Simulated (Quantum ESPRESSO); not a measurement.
Crystal: CuO (Tenorite).

```
Cu O
1.0
     2.34185   -1.71130    0.00000
     2.34185    1.71130    0.00000
    -0.85003    0.00000    5.05787
Cu O
2 2
Direct
  0.50000 0.00000 0.50000
  0.00000 0.50000 0.00000
  0.41840 0.58160 0.75000
  0.58160 0.41840 0.25000
```

* Program: Quantum ESPRESSO 7.5
* Task: single point
* Functional: PBE
* Potentials or basis: SSSP 1.3 efficiency PBE
* Cutoff: 748 eV
* Density cutoff: 5987 eV
* k mesh: 10 × 10 × 5
* Occupations: fermi-dirac, width 0.05 eV
* Spin: no spin polarisation

On this cell: pressure 5.4 GPa; largest force 0.251 eV/Å; band gap on the k mesh none (metal or under the smearing width).

The same run follows on a disturbed copy (atoms moved at random, drawn with an rms of 0.05 Å):

```
Cu O
1.0
     2.34185   -1.71130    0.00000
     2.34185    1.71130    0.00000
    -0.85003    0.00000    5.05787
Cu O
2 2
Direct
  0.50631 0.99109 0.50005
  0.99695 0.51187 0.00777
  0.41258 0.58217 0.75430
  0.57936 0.40935 0.25162
```

**Question.** What changes?

**Answer.** The energy (extrapolated to zero smearing) moves by +4.9 meV/atom; pressure 5.2 GPa; largest force 0.429 eV/Å; band gap on the k mesh none (metal or under the smearing width).

Forces in eV/Å, atoms in the order of the input:
```
Cu  -0.042  0.142  0.402
Cu  -0.191  0.022 -0.344
O    0.093 -0.377 -0.109
O    0.140  0.212  0.052
```

Stress tensor (GPa, compression positive):
```
 5.22 -0.20 -1.54
-0.20  6.27 -0.49
-1.54 -0.49  4.17
```

Caveats: the run has no spin polarisation; semilocal functionals often make such compounds metallic where correlation or magnetic order opens a gap, which also shifts bond lengths.

Time and hardware: of two timed runs behind this (PBE single point; inputs of 4 atoms), the shorter took 57 s of wall time and the longer 95 s, on 2 MPI ranks of Arm Neoverse V1. Launch command of the longer: `OMP_NUM_THREADS=1 mpirun -n 2 pw.x -nk 2 -in pw.in > pw.out`. The hosts were shared, so the times are rough.
